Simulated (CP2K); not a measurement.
Crystal: LiTaO3.

```xyz
10
Lattice="5.4738 0.0000 0.0000 3.0474 4.5471 0.0000 3.0474 1.6261 4.2464" Properties=species:S:1:pos:R:3 pbc="T T T"
Ta    5.7738    3.0811    2.1194
Ta   11.5581    6.1677    4.2426
O     4.2636    4.1366    1.6167
O     5.8099    1.9529    0.5788
O     4.8567    1.8777    3.2849
O     7.5936    2.2787    2.7020
O     7.0005    4.4496    1.1617
O     6.1204    4.3255    3.7399
Li    2.5358    1.3532    0.9308
Li    8.3201    4.4398    3.0540
```

Program: CP2K 2026.2. Alike in all runs: task band structure; no spin polarisation; cell as given; k mesh 6 × 6 × 6.

Order these runs on this cell by their pressure, lowest first.
A. level r2SCAN; potentials or basis POTENTIAL_UZH Ta GTH-SCAN-q13, O GTH-SCAN-q6, Li GTH-SCAN-q3; TZVP-MOLOPT-SCAN-GTH basis; smearing fermi-dirac 0.05 eV; EPS_DEFAULT 1.0E-9; points a segment of the path (NPOINTS) 10; bands added on the path 2; CUTOFF of the grids 850 Ry
B. level PBEsol; potentials or basis POTENTIAL_UZH Ta GTH-PBE-q13, O GTH-PBE-q6, Li GTH-PBE-q3; TZVP-MOLOPT-PBE-GTH basis; smearing fermi-dirac 0.01 eV; EPS_DEFAULT 1.0E-9; points a segment of the path (NPOINTS) 6; bands added on the path 4; CUTOFF of the grids 600 Ry
C. level LDA; potentials or basis GTH_POTENTIALS Ta GTH-PADE-q13, O GTH-PADE-q6, Li GTH-PADE-q3; TZVP-MOLOPT-PBE-GTH basis; smearing fermi-dirac 0.05 eV; EPS_DEFAULT 1.0E-10; points a segment of the path (NPOINTS) 6; bands added on the path 6; CUTOFF of the grids 600 Ry

C (-38.2 GPa), A (-4.8 GPa), B (-3.3 GPa).

Caveats: the basis of atomic orbitals isn't converged, which shifts pressures, moduli and gaps; the pressure on the cell as given is tens of GPa (some runs); the potentials were made for another functional, which shifts forces and pressure (some runs).

Runs at the PBE level aren't shown here.

Wall time of the runs with 10 atoms in the input: PBEsol band structure, 1.8 min; LDA band structure, 2.1 min; r2SCAN band structure, 4.2 min. They ran on 3 MPI ranks of Arm Neoverse N1. Launch command: `OMP_NUM_THREADS=1 mpirun -n 3 cp2k.psmp -i litao3_bands.inp -o litao3_bands.out`. This isn't a like-for-like benchmark. The hosts were shared with other jobs.
